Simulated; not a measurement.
## LiPt2 under pressure: fit and missing row

LiPt2, Fd-3m, a = 7.348 Å. The structure is a COD entry; whether it is the stable form wasn't checked. The program: PBEsol, PAW, 420 eV, Γ-centred 8×8×8 mesh on 6 atoms, Gaussian smearing 0.10 eV; no spin polarisation. Cell and atoms are relaxed at each pressure, and no other structure is tried, so the rows at high pressure may lie past a change of phase.

```
V (Å³/atom) P (GPa)
     12.398    90.00
     13.553    50.00
     14.659    24.98
     15.473    12.00
          ?     4.07
     16.423     0.99
     16.528     0.00
     16.638    -1.00
```

Problem. Take V0 = 16.528 Å³/atom, fit the third-order Birch–Murnaghan form to the other rows, and predict the missing volume.

Solution. With the Eulerian strain f = ½[(V0/V)^(2/3) − 1] and y = P/[3f(1 + 2f)^(5/2)], the form is the line y = B0 + 1.5 B0 (B0′ − 4) f. Rows (f, y): 0.10564, 175.9; 0.07072, 169.3; 0.04164, 163.7; 0.02248, 159.4; 0.00213, 153.3; -0.00221, 152.5. Means f = 0.04007, y = 162.35; Σ(Δf)² = 0.008778, ΣΔfΔy = 1.915; the slope is their ratio. y = 153.6 + 218.2 f GPa, so B0 = 153.6 GPa and B0′ = 4 + 2 × (218.2)/(3 × 153.6) = 4.95. P = 4.07 GPa is met at f = 0.00837 (y = 155.43), so V = V0 (1 + 2f)^(−3/2) = 16.121 Å³/atom. The run gave 16.122 Å³/atom, so the fit is 0.001 Å³/atom too low, within the rms miss on the fitted rows (0.006 Å³/atom).

The mesh isn't the same in all rows (8×8×8, 10×10×10). Spin–orbit coupling is left out, which can shift energies with elements as heavy as these.

Time and hardware: 8 of the runs behind this (inputs of 6 atoms) took 13 to 37 s of wall time each (median 23 s), on one thread of Arm Neoverse V2 or Intel Xeon 6975P-C (Granite Rapids). Of these: PBEsol cell relaxation, 15 s. Launch command: `dft run input.yaml --threads 1 --pin off --max-ram 2560MiB --backend cpu --events-out ev --progress --plain --runs-dir out`. The hosts were shared with other jobs. The program was a development build.
